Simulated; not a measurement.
# GaS, space group R-3m: a scan of one input key

Computed with the DFT code, driven from Python.

Contents of `gas.cif`:
```cif
data_GaS
_cell_length_a 8.255772
_cell_length_b 8.255772
_cell_length_c 8.255772
_cell_angle_alpha 25.21257
_cell_angle_beta 25.21257
_cell_angle_gamma 25.21257
_symmetry_space_group_name_H-M 'P 1'
_symmetry_Int_Tables_number 1
loop_
_symmetry_equiv_pos_as_xyz
'x, y, z'
loop_
_atom_site_label
_atom_site_type_symbol
_atom_site_fract_x
_atom_site_fract_y
_atom_site_fract_z
Ga1 Ga    0.949176    0.949176    0.949176
Ga2 Ga    0.050824    0.050824    0.050824
S3 S    0.238052    0.238052    0.238052
S4 S    0.761948    0.761948    0.761948
```

Notebook, run cell by cell (the value of a cell's last expression is shown):

**Cell 1**
```python
import dft as az
from ase.io import read
import pandas as pd
```

**Cell 2**
```python
FILLING = "Fixed"
MESH = (3, 3, 3)

atoms = read("gas.cif")
crystal = az.Crystal.from_ase(atoms)
```

**Cell 3**
```python
crystal.resolved().tree()["lattice"]
```
Output:
```text
((8.255772, 0.0, 0.0), (7.469274486402349, 3.5167755064494703, 0.0),
 (7.469274486402349, 1.6704409482949263, 3.094727290250706))
```

**Cell 4**
```python
base = (
    crystal.calculation()
    .functional(az.Functional.PBESOL)
    .occupations(FILLING)  # no smearing
    .kpoints(mesh=MESH)
    .basis(14 * az.Ha)
    .band_table()
)
typed = base.input()
rows = []
for value in [0.0001, 1e-06, 1e-08]:
    edited = typed.set(az.key.scf.convergence.dr2_threshold, value)
    rep = az.Session.from_dict(edited).plan().execute().report
    rows.append((value, rep["free_energy_ev"], rep["n_iterations"], len(rep["eigenvalues_ev"][0]) if "eigenvalues_ev" in rep else 0))
print(pd.DataFrame(rows, columns=["threshold eV", "F eV", "iterations", "bands listed"]).round(4).to_string(index=False))
```
Output:
```text
DeckWarning: basis.ecutwfc = 380.959407443832 eV is below the records' recommended 420 eV, and the density's cutoff is lower with it unless basis.ecutrho_ratio is high enough to keep the records' density cutoff: compare with a run at a higher cutoff
 threshold eV       F eV  iterations  bands listed
       0.0001 -9258.4133           6            23
       0.0000 -9258.4133           6            23
       0.0000 -9258.4133           7            23
```

What to keep in mind:
- These settings explore the input space; cutoff and mesh may be short of convergence.
- The cutoff lies under the one recommended for these potentials.
- Energy and stress may still move on a finer k-point mesh.
- The structure comes from a database of computed cells and needn't be a stable or known phase.
- Warnings are shown shortened and without file and line.
- Finished in 3 s on 1 thread of Arm Neoverse V2, with other jobs on the host, peak memory 0.44 GiB.
